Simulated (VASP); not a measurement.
# LiBr: A machine-learned force field beside DFT: cell, elastic constants, vibrations

LiBr, Fm-3m (no. 225), 8 atoms in the cell. PBEsol, machine-learned force field beside DFT: cell, elastic constants, modes; PAW potentials Br, Li (PBE set).

Atoms in the training cell: 64; Temperature the field is meant for (K): 300.

## Input

INCAR.step1:
```
SYSTEM = LiBr
PREC = Accurate
ENCUT = 280
EDIFF = 1E-7
ISMEAR = 0
SIGMA = 0.05
ALGO = Normal
LREAL = .False.
LASPH = .True.
NELM = 80
NELMIN = 4
LWAVE = .False.
LCHARG = .False.
GGA = PS
IBRION = 2
ISIF = 3
NSW = 80
EDIFFG = -0.002
KPAR = 8
```

INCAR.step2, as INCAR.step1 but for:
```
- EDIFF = 1E-7
- IBRION = 2
- NSW = 80
- EDIFFG = -0.002
+ EDIFF = 1E-8
+ IBRION = 6
+ NFREE = 2
+ POTIM = 0.015
+ NSW = 1
```

INCAR.step3:
```
SYSTEM = LiBr
ML_LMLFF = .True.
ML_MODE = run
LWAVE = .False.
LCHARG = .False.
IBRION = 2
ISIF = 3
NSW = 300
EDIFFG = -0.002
```

INCAR.step4:
```
SYSTEM = LiBr
ML_LMLFF = .True.
ML_MODE = run
LWAVE = .False.
LCHARG = .False.
IBRION = 6
ISIF = 3
NFREE = 2
POTIM = 0.015
NSW = 1
```

KPOINTS.step1:
```
k-points
0
Gamma
  4 4 4
```

KPOINTS.step3:
```
k-points
0
Gamma
  1 1 1
```

POSCAR.step1:
```
LiBr
1.0
    5.5013000000      0.0000000000      0.0000000000
    0.0000000000      5.5013000000      0.0000000000
    0.0000000000      0.0000000000      5.5013000000
Br Li
4 4
Direct
    0.5000000000      0.0000000000      0.0000000000
    0.5000000000      0.5000000000      0.5000000000
    0.0000000000      0.0000000000      0.5000000000
    0.0000000000      0.5000000000      0.0000000000
    0.0000000000      0.0000000000      0.0000000000
    0.0000000000      0.5000000000      0.5000000000
    0.5000000000      0.0000000000      0.5000000000
    0.5000000000      0.5000000000      0.0000000000
```

Commands (each step's output is kept before the next begins):
```
cat potpaw_PBE.64/Br/POTCAR potpaw_PBE.64/Li/POTCAR > POTCAR
cp INCAR.step1 INCAR
cp KPOINTS.step1 KPOINTS
cp POSCAR.step1 POSCAR
mpirun -np 8 vasp_std > vasp.out
cp CONTCAR POSCAR
cp INCAR.step2 INCAR
mpirun -np 8 vasp_std > vasp.out
cp ../ML_FF.fit ML_FF
cp INCAR.step3 INCAR
cp KPOINTS.step3 KPOINTS
cp POSCAR.step1 POSCAR
mpirun -np 1 vasp_gam > vasp.out
cp CONTCAR POSCAR
cp INCAR.step4 INCAR
mpirun -np 1 vasp_gam > vasp.out
```

## Result

- Volume (Å³/atom), DFT: 19.871
- Volume (Å³/atom), force field: 20.095
- Bulk modulus (GPa), DFT: 29
- Bulk modulus (GPa), force field: 29
- Shear modulus (GPa), DFT: 19
- Shear modulus (GPa), force field: 18
- Volume error (%): 1.13
- Frequency error, modes paired by rank (cm⁻¹): 9.1

Elastic constants (GPa):

|  | DFT | Force field |
|---|---|---|
| C11 | 53.3 | 51.3 |
| C12 | 17.3 | 17.9 |
| C13 | 17.3 | 17.9 |
| C22 | 53.3 | 51.3 |
| C23 | 17.3 | 17.9 |
| C33 | 53.3 | 51.3 |
| C44 | 19.9 | 19.4 |
| C55 | 19.9 | 19.4 |
| C66 | 19.9 | 19.4 |

Modes of this cell (cm⁻¹):

| Mode | DFT | Force field |
|---|---|---|
| 1 | -0.3 | -0.0 |
| 2 | -0.3 | -0.0 |
| 3 | -0.3 | -0.0 |
| 4 | 75.5 | 72.3 |
| 5 | 75.5 | 72.3 |
| 6 | 75.5 | 72.3 |
| 7 | 75.5 | 72.3 |
| 8 | 75.5 | 72.3 |
| 9 | 75.5 | 72.3 |
| 10 | 111.8 | 111.0 |
| 11 | 111.8 | 111.0 |
| 12 | 111.8 | 111.0 |
| 13 | 178.8 | 166.2 |
| 14 | 178.8 | 166.2 |
| 15 | 178.8 | 166.2 |
| 16 | 187.6 | 174.7 |
| 17 | 187.6 | 174.7 |
| 18 | 187.6 | 174.7 |
| 19 | 187.6 | 174.7 |
| 20 | 187.6 | 174.7 |
| 21 | 187.6 | 174.7 |
| 22 | 202.7 | 190.1 |
| 23 | 202.7 | 190.1 |
| 24 | 202.7 | 190.1 |

ML_LOGFILE:
```
ML_LOGFILE 0.2.5

* MEMORY INFORMATION ********************

Estimated memory consumption for ML force field generation (MB):

Persistent allocations for force field  :     63.6
|
|-- CMAT for basis  :     13.6
|-- SINV for basis  :     13.6
|-- FMAT for basis  :      0.0
|-- DESC for basis  :     12.0
|-- DESC product matrix  :      6.8

Persistent allocations for ab initio data     :      0.1
|
|-- Ab initio data  :      0.0
|-- Ab initio data (new)  :      0.1

Temporary allocations for sparsification  :      0.0
|
|-- SVD matrices  :      0.0

Other temporary allocations  :      4.3
|
|-- Descriptors  :      0.0
|-- Regression  :      0.0
|-- Prediction  :      4.3

Total memory consumption  :     68.0

********************

* MACHINE LEARNING SETTINGS ********************

General settings
------------------------------------------------------------
Machine learning operation mode in strings (supertag)  :           run (I) ML_MODE
Machine learning operation mode  :             2     ML_ISTART
Machine learning force field type  :        kernel     ML_TYPE
Controls the verbosity of the output at each MD step when machine learning is used  :             0     ML_OUTPUT_MODE
[... 200 lines left out ...]

Program part                                         system clock (sec)       cpu time (sec)
---------------------------------------------------|--------------------|-------------------
Setup (file I/O, parameters,...)                   |              0.171 |              0.171
Descriptor and design matrix                       |              0.000 |              0.000
Sparsification of configurations                   |              0.038 |              0.038
Regression                                         |              0.000 |              0.000
Prediction                                         |              0.039 |              0.038
---------------------------------------------------|--------------------|-------------------
TOTAL                                              |              0.248 |              0.248

********************
```

ML_LOGFILE.step3:
```
ML_LOGFILE 0.2.5

* MEMORY INFORMATION ********************

Estimated memory consumption for ML force field generation (MB):

Persistent allocations for force field  :     63.6
|
|-- CMAT for basis  :     13.6
|-- SINV for basis  :     13.6
|-- FMAT for basis  :      0.0
|-- DESC for basis  :     12.0
|-- DESC product matrix  :      6.8

Persistent allocations for ab initio data     :      0.1
|
|-- Ab initio data  :      0.0
|-- Ab initio data (new)  :      0.1

Temporary allocations for sparsification  :      0.0
|
|-- SVD matrices  :      0.0

Other temporary allocations  :      4.1
|
|-- Descriptors  :      0.0
|-- Regression  :      0.0
|-- Prediction  :      4.1

Total memory consumption  :     67.8

********************

* MACHINE LEARNING SETTINGS ********************

General settings
------------------------------------------------------------
Machine learning operation mode in strings (supertag)  :           run (I) ML_MODE
Machine learning operation mode  :             2     ML_ISTART
Machine learning force field type  :        kernel     ML_TYPE
Controls the verbosity of the output at each MD step when machine learning is used  :             0     ML_OUTPUT_MODE
[... 194 lines left out ...]

Program part                                         system clock (sec)       cpu time (sec)
---------------------------------------------------|--------------------|-------------------
Setup (file I/O, parameters,...)                   |              0.172 |              0.172
Descriptor and design matrix                       |              0.000 |              0.000
Sparsification of configurations                   |              0.040 |              0.040
Regression                                         |              0.000 |              0.000
Prediction                                         |              0.011 |              0.011
---------------------------------------------------|--------------------|-------------------
TOTAL                                              |              0.223 |              0.223

********************
```

VASP 6.6.1 took 54 s on 8 cores (AMD EPYC 9R45 (Zen 5)), a shared host.
